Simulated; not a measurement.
The system is HfPbO3.

```xyz
5
Lattice="4.1555 0.0000 0.0000 0.0000 4.1555 0.0000 0.0000 0.0000 4.1555" Properties=species:S:1:pos:R:3 pbc="T T T"
Pb    0.0000    0.0000    0.0000
Hf    2.0777    2.0777    2.0777
O     2.0777    2.0777    0.0000
O     2.0777    0.0000    2.0777
O     0.0000    2.0777    2.0777
```

The cell comes from a database or a generator and needn't be the stable form of this composition.

```yaml
Program: an electronic-structure code
Task: single point
Functional: PBEsol
Potentials_or_basis: all-electron LAPW, scalar-relativistic
Cutoff: 429 eV (chosen from the basis error)
Basis_error_allowed: 0.001 eV/atom
k_mesh: 7 × 7 × 7
Occupations: fermi-dirac, width 0.05 eV
Spin: no spin polarisation
```

On this cell: pressure -4.4 GPa; largest force zero by symmetry; band gap on the k mesh 2.62 eV, indirect (least direct gap 2.73 eV).

The same run follows on a disturbed copy (atoms moved at random, drawn with an rms of 0.05 Å):

```xyz
5
Lattice="4.1555 0.0000 0.0000 0.0000 4.1555 0.0000 0.0000 0.0000 4.1555" Properties=species:S:1:pos:R:3 pbc="T T T"
Pb   -0.0428   -0.0053   -0.0284
Hf    2.1184    2.0818    2.0699
O     2.0983    2.0899   -0.0167
O     2.1067   -0.0037    2.0525
O    -0.0222    2.1139    2.0812
```

Problem. What changes?

Solution. The energy moves by +4.7 meV/atom; pressure -4.0 GPa; largest force 0.788 eV/Å; band gap on the k mesh 2.62 eV, indirect (least direct gap 2.73 eV).

Forces in eV/Å, atoms in the order of the input:
```
Pb  -0.054 -0.089 -0.011
Hf  -0.669 -0.083 -0.114
O   -0.028 -0.027  0.098
O   -0.035  0.247  0.026
O    0.786 -0.047  0.001
```

Stress tensor (GPa, compression positive):
```
-3.55 -0.02  0.01
-0.02 -4.17 -0.01
 0.01 -0.01 -4.20
```

Caveats: spin-orbit coupling is left out, which as a rule narrows the gap of such compounds by several tenths of an eV; an odd mesh through Γ misses points on the zone boundary, where band edges often lie.

The runs don't all hold the same shells in valence.

Run times: of two timed runs behind this (PBEsol single point; inputs of 5 atoms), the shorter took 15 s of wall time and the longer 4.3 min, on 4 threads of Arm Neoverse V2. Launch command: `dft run input.yaml --threads 4 --pin off --max-ram 12288MiB --backend cpu --events-out ev --progress --plain --runs-dir out`. The hosts were shared, so the times are rough. The program was a development build.
